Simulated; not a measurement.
# GaAs (Pmm2): notebook, part 2 of 2

Earlier steps stand in the parts before.

## (4) Band structure, HSEsol

Contents of input:

```
crystal:
  lattice:
    - [2.675063, 0.0, 0.0]
    - [0.0, 5.269478, 0.0]
    - [0.0, 0.0, 2.8221]
  atoms:
    - { symbol: As, position: [0.0, 0.0, 0.000613] }
    - { symbol: Ga, position: [0.0, 0.5, 0.649387] }
hamiltonian:
  xc:
    exchange: hjs_pbesol
    correlation: pbesol
    exx: { coeff: 0.25, omega: 0.207 }
  pseudopotentials: { kind: paw }
kpoints:
  mp_grid: { grid: [5, 3, 5] }
  band_path:
    path:
      - [[0.0, 0.0, 0.0], [-0.5, 0.0, 0.0], [-0.5, 0.0, -0.5], [0.0, 0.0, -0.5], [0.0, 0.0, 0.0], [0.0, -0.5, 0.0], [-0.5, -0.5, 0.0], [-0.5, -0.5, -0.5], [0.0, -0.5, -0.5], [0.0, -0.5, 0.0]]
      - [[0.0, 0.0, -0.5], [0.0, -0.5, -0.5]]
      - [[-0.5, -0.5, 0.0], [-0.5, 0.0, 0.0]]
      - [[-0.5, 0.0, -0.5], [-0.5, -0.5, -0.5]]
    npoints: 4
scf:
  occupations: { method: fermi_dirac, width: 0.05 }
  n_extra_bands: 6
output:
  forces: true
  stress: true
  eigenvalues: true
  fatbands: false
  write_density: true
  write_potential: true
  elf: true
  volumetric_format: npy
```

Potentials or basis: built-in PAW.

The program printed:

```text
Warning: output.stress: scf.convergence.dr2_threshold = 1e-7 eV (the SCF's general default) is looser than the 2e-10 eV advised for a printed stress (1e-10 eV for each atom of the cell: 2). What an SCF threshold leaves in a stress goes as its square root, and in the free energy as the threshold itself, and one threshold admits the most on a small cell: of the crystals measured, under no hybrid functional and no lock of the moments, on runs that ended without the residual-converged pass, on stresses that held no estimate of that error, the worst erred by over 100 MPa in a component at 1e-7 eV an atom and by under 5 at 1e-10. Set scf.convergence.dr2_threshold to 2e-10 eV or tighter. The threshold is an SCF's pass mark: one that does not reach it within its budget of iterations ends unconverged, or closes short of it on a stop that the run arms, and scf.convergence.dr2_threshold's page says what that costs each kind of run
Warning: output.stress: scf.exx.energy_threshold = 1e-6 eV is looser than the 2e-8 eV advised for a stress under a hybrid functional (1e-8 eV for each atom of the cell: 2). Every SCF of the exchange loop can meet its threshold on dr2 while the loop round them stops early: no threshold on dr2 bounds what that leaves in the stress. Set scf.exx.energy_threshold to 2e-8 eV or tighter. The threshold is the loop's pass mark: a loop that does not reach it within its budget of cycles ends unconverged, and scf.exx.energy_threshold's page has the law
scf.n_extra_bands = 6 over 14 filled bands (N_el = 28.0): the run solves 20 bands
[... 125 lines left out ...]
  k-point 1: bands = ["-29.8481", "-29.7452", "-29.7309", "-29.7006", "-29.6878", "-7.9509", "-7.8103", "-7.7223", "-7.5667", "-7.5630", "-4.6423", "2.1390", "4.5836", "9.0994", "15.2470", "16.5503", "17.0090", "21.5519", "21.8816", "23.5010"]
  k-point 2: bands = ["-29.8377", "-29.7547", "-29.7301", "-29.6992", "-29.6755", "-7.9123", "-7.8078", "-7.6651", "-7.6157", "-7.5605", "-2.7664", "3.0404", "5.5471", "6.7697", "9.5683", "12.4851", "18.2645", "22.7197", "23.7050", "24.7857"]
  k-point 17: bands = ["-29.7879", "-29.7611", "-29.7404", "-29.6955", "-29.6725", "-7.8291", "-7.7764", "-7.7373", "-7.6534", "-7.4567", "0.6311", "6.2799", "6.7326", "7.2644", "10.2126", "12.3131", "14.1060", "15.4018", "17.4112", "17.8294"]
```

rho_z.tsv:

```text
# z_ang	rho[e/angstrom^3]
# format = dft-planar-average/11
# lattice	2.675063000	0.000000000	0.000000000
# lattice	0.000000000	5.269478000	0.000000000
# lattice	0.000000000	0.000000000	2.822100000
# sites	2
# site	33	0.000000000	0.000000000	0.001729947
# site	31	0.000000000	2.634739000	1.832635053
0.000000	1.306892e0
0.141105	1.156979e0
0.282210	8.322174e-1
0.423315	5.212439e-1
0.564420	3.248412e-1
0.705525	2.308075e-1
[... 12 lines left out ...]
2.539890	8.973891e-1
2.680995	1.183730e0
```

Run time: 45 s. Hardware: 1 × NVIDIA H100 80GB HBM3 with 2 threads of AMD EPYC 7R13 (Zen 3), shared host; peak memory 1.8 GiB.

Results:

```yaml
Free_energy: -8580.9040 eV
Pressure: -5.6 GPa
Largest_force: 0.068 eV/Å
Band_gap_on_the_k_mesh: none (metal or under the smearing width)
```

Forces in eV/Å, atoms in the order of the input:
```
As   0.000  0.000 -0.068
Ga   0.000  0.000  0.068
```

Levels at the corners of the path, in eV from the Fermi level:
```tsv
point	band 10	band 11	band 12	band 13	band 14	band 15	band 16	band 17	band 18	band 19
Γ	-17.73	-15.57	-8.82	-6.46	4.04	6.22	7.63	8.25	10.62	11.88
X	-17.74	-11.56	-7.07	-3.36	-2.95	-2.08	3.67	6.93	11.03	12.32
S	-17.59	-8.21	-4.38	-4.02	0.00	0.46	1.55	2.01	4.70	5.15
Y	-17.76	-12.40	-7.82	-3.63	-2.72	-2.41	1.27	8.35	13.22	14.12
Γ	-17.73	-15.57	-8.82	-6.46	4.04	6.22	7.63	8.25	10.62	11.88
Z	-17.73	-15.29	-11.00	-0.94	0.71	4.20	6.42	9.29	9.37	11.49
U	-17.73	-11.39	-6.62	-6.16	-3.53	3.08	4.88	7.06	8.24	8.82
R	-17.59	-8.03	-4.26	-3.68	-1.89	0.10	0.14	3.62	4.72	6.00
T	-17.76	-12.20	-6.96	-6.41	-4.72	2.56	4.77	7.98	8.13	8.40
Z	-17.73	-15.29	-11.00	-0.94	0.71	4.20	6.42	9.29	9.37	11.49
Y	-17.76	-12.40	-7.82	-3.63	-2.72	-2.41	1.27	8.35	13.22	14.12
T	-17.76	-12.20	-6.96	-6.41	-4.72	2.56	4.77	7.98	8.13	8.40
U	-17.73	-11.39	-6.62	-6.16	-3.53	3.08	4.88	7.06	8.24	8.82
X	-17.74	-11.56	-7.07	-3.36	-2.95	-2.08	3.67	6.93	11.03	12.32
S	-17.59	-8.21	-4.38	-4.02	0.00	0.46	1.55	2.01	4.70	5.15
R	-17.59	-8.03	-4.26	-3.68	-1.89	0.10	0.14	3.62	4.72	6.00
```

Caveat: the k mesh is coarse (spacing up to 0.47 Å⁻¹), so the values aren't converged, least of all with exact exchange; the PAW data sets come from PBE, with cores solved anew for the run's functional, which leaves a small shift of forces and pressure; the thresholds are loose for stress.

## (5) Summary

| level | gap on the mesh (eV) | pressure (GPa) | largest force (eV/Å) |
| --- | --- | --- | --- |
| HSE06 | none | -3.5 | 0.06 |
| HSE03 | none | -3.1 | 0.05 |
| HSEsol | none | -5.6 | 0.07 |

Alike in all rows: task band structure; potentials or basis built-in PAW; no spin polarisation; cell as given; k mesh 5 × 3 × 5; cutoff (eV) 420; smearing fermi-dirac 0.05 eV; the mesh is coarse, so values aren't converged.

Caveats: all runs use coarse meshes; the PAW data sets come from PBE, with cores solved anew for the run's functional, which leaves a small shift of forces and pressure; the thresholds are loose for stress.

Absolute energies hang on the potentials; compare differences alone.
